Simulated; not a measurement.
# From the elastic tensor of Al$_{3}$GaN$_{4}$ to moduli and sound speeds

The calculation used DFT PBE, scalar-relativistic, plane waves, PAW. Plane waves to 420 eV; Γ-centred k mesh 6×6×6; fixed occupations. No spin polarisation.

It takes space group P-43m (No. 215, cubic). Conventional cell: a = 4.439 Å, b = 4.439 Å, c = 4.439 Å, α = 90.00°, β = 90.00°, γ = 90.00°. Al (site symmetry -42m) has 4 N at 1.91 Å as nearest neighbours. Ga (site symmetry -43m) is surrounded by 4 N at 1.97 Å. Around N (site symmetry 3m) lie 3 Al at 1.91 Å and 1 Ga at 1.97 Å.

Relaxed-ion constants (GPa, on the Cartesian axes of the calculation):
C11 = 274.5, C12 = 144.4, C13 = 144.4, C22 = 274.5, C23 = 144.4, C33 = 274.5, C44 = 167.7, C55 = 167.7, C66 = 167.7 GPa; the others vanish.

Density 3.925 g/cm³; 8 atoms in 87.45 Å³.

The values that follow are for a polycrystal of randomly turned grains, by Hill's mean where one number stands. In a crystal this anisotropic the Voigt and Reuss bounds lie far apart, so Hill's mean and the sound speeds and Debye temperature from it are rough.

```
Bulk modulus, Voigt / Reuss / Hill          : 187.8 / 187.8 / 187.8 GPa
Shear modulus, Voigt / Reuss / Hill         : 126.6 / 102.8 / 114.7 GPa
Young's modulus                             : 286 GPa
Poisson ratio                               : 0.246
Pugh ratio B/G                              : 1.64
Universal anisotropy index                  : 1.16
Longitudinal and transverse sound speeds    : 9317 and 5406 m/s
Debye temperature from the mean sound speed : 805 K
```

Whether Al3GaN4 exists in this form wasn't checked.

Cost: 1 run of about 5.8 core-minutes, on Arm Neoverse V1 (shared hosts).

The lattice resists the shear measured by C44 (167.7 GPa) far more than the tetragonal shear governed by C11 − C12, so Young's modulus is largest along the cube diagonals and smallest along the cube axes. This follows from the tetrahedral network: the metal–nitrogen bonds lie along or close to the diagonals. A tetragonal distortion can be taken up mainly by bending bond angles, whereas the C44 shear also stretches and compresses bonds, even after the nitrogen sublattice relaxes. That C44 exceeds C12 fits the directional, partly ionic covalent bonding expected of a group-13 nitride.

The constants satisfy the Born criteria, so the cell is elastically stable against small homogeneous strains; this says nothing about phonons at finite wavevector. The Pugh ratio falls on the brittle side of the customary divide, but that is an empirical indication, not a calculation of fracture or dislocation motion. Since both AlN and GaN favour wurtzite, these cubic constants shouldn't be carried over directly to hexagonal alloy films.
